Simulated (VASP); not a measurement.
Here is a VASP 6.6.1 calculation.

Contents of INCAR:

```
  ALGO = Normal
  EDIFF = 1E-7
  EDIFFG = -0.005
  ENCUT = 600
  GGA = PE
  IBRION = 2
  ISIF = 3
  ISMEAR = -1
  IVDW = 11
  LASPH = T
  LCHARG = F
  LREAL = F
  LWAVE = F
  NELM = 60
  NSW = 40
  PREC = Accurate
  SIGMA = 0.05
```

Contents of KPOINTS:

```
k-points
0
Gamma
  6 6 6
```

POSCAR

```
MgO2
1.0
    4.8286124700      0.0000000000      0.0000000000
    0.0000000000      4.8286124700      0.0000000000
    0.0000000000      0.0000000000      4.8286124700
Mg O
4 8
Direct
    0.0000000000      0.0000000000      0.0000000000
    0.5000000000      0.0000000000      0.5000000000
    0.5000000000      0.5000000000      0.0000000000
    0.0000000000      0.5000000000      0.5000000000
    0.5894244400      0.9105755600      0.0894244400
    0.9105755600      0.0894244400      0.5894244400
    0.0894244400      0.5894244400      0.9105755600
    0.4105755600      0.4105755600      0.4105755600
    0.5894244400      0.5894244400      0.5894244400
    0.9105755600      0.4105755600      0.0894244400
    0.0894244400      0.9105755600      0.4105755600
    0.4105755600      0.0894244400      0.9105755600
```

Potentials or basis: VASP PAW PBE potentials, release 64 (Mg, O).

Launch:

```sh
$ cat potpaw_PBE.64/Mg/POTCAR potpaw_PBE.64/O/POTCAR > POTCAR
$ mpirun -np 1 vasp_std > vasp.out
```

**Question.** Estimate the space group after relaxing (to 0.05 Å).

**Answer.** Pa-3 (No. 205).

**Question.** What does it give for the dispersion energy per atom?

**Answer.** -0.140 eV.

**Question.** Estimate the relaxed volume.

**Answer.** 9.59 Å³/atom.

Step by step:
```csv
step,energy change (eV),largest force (eV/Å),pressure (GPa),volume (Å³)
1,0.0000,0.0813,3.16,112.58
2,-0.0168,0.2603,-0.98,115.63
3,-0.0211,0.1582,0.26,114.67
4,-0.0230,0.0979,-0.14,115.37
5,-0.0240,0.0001,0.01,115.11
```

Time and hardware: the PBE+D3 cell relaxation behind this (12 atoms in its input) needed 3.4 min of wall time on one MPI rank of Intel Xeon 6975P-C (Granite Rapids). The host was shared with other jobs, which can slow a run.
